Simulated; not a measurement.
## CrBr2 under changes of volume

One of the cells (29.557 Å³/atom); the others are scaled copies at fixed shape and fractional positions:

```
Br Cr
1.0
     3.74467   -1.83106    0.00000
     3.74467    1.83106    0.00000
    -0.72685    0.00000    6.46595
Br Cr
2 1
Direct
  0.35423 0.35423 0.76677
  0.64577 0.64577 0.23323
  0.00000 0.00000 0.00000
```

The cell is a database's computed one.

* Program: an electronic-structure code
* Functional: LDA
* Potentials or basis: all-electron LAPW, scalar-relativistic
* Cutoff: 250 eV (chosen from the basis error)
* Basis error allowed: 0.002 eV/atom
* k mesh: 8 × 8 × 4
* Occupations: fermi-dirac, width 0.05 eV
* Spin: collinear spin, ferromagnetic start
* Starting moments: [0.0, 0.0, 3.0] μB

| volume (Å³/atom) | energy over the lowest point (meV/atom) | pressure (GPa) | largest force (eV/Å) |
| --- | --- | --- | --- |
| 27.783 | 0.00 | -2.1 | 0.170 |
| 28.374 | 9.23 | -2.9 | 0.315 |
| 28.966 | 21.19 | -3.6 | 0.452 |
| 29.557 | 35.54 | -4.2 | 0.579 |
| 30.148 | 52.00 | -4.7 | 0.696 |
| 30.739 | 70.27 | -5.2 | 0.803 |
| 31.330 | ? | ? | ? |

Question: What does the run at 31.330 Å³/atom give?

Answer: Energy over the lowest point 90.21 meV/atom; pressure -5.6 GPa; largest force 0.902 eV/Å.

Worked out: A Birch-Murnaghan fit of order 3 (a polynomial in V^(-2/3)) to the other rows has no minimum within the range. It gives 90.16 meV/atom at 31.330 Å³/atom, against the run's 90.21, and -dE/dV = -5.6 GPa, against -5.6.

Energies are extrapolated to zero smearing.

Run times: 7 timed runs behind this (LDA single point; inputs of 3 atoms) needed 28 to 37 s of wall time each (median 33 s), on 4 threads of Intel Xeon Platinum 8259CL (Skylake/Cascade Lake). Launch command: `dft run input.yaml --threads 4 --pin off --max-ram 12288MiB --backend cpu --events-out ev --progress --plain --runs-dir out`. The hosts were shared, and the program was a development build.
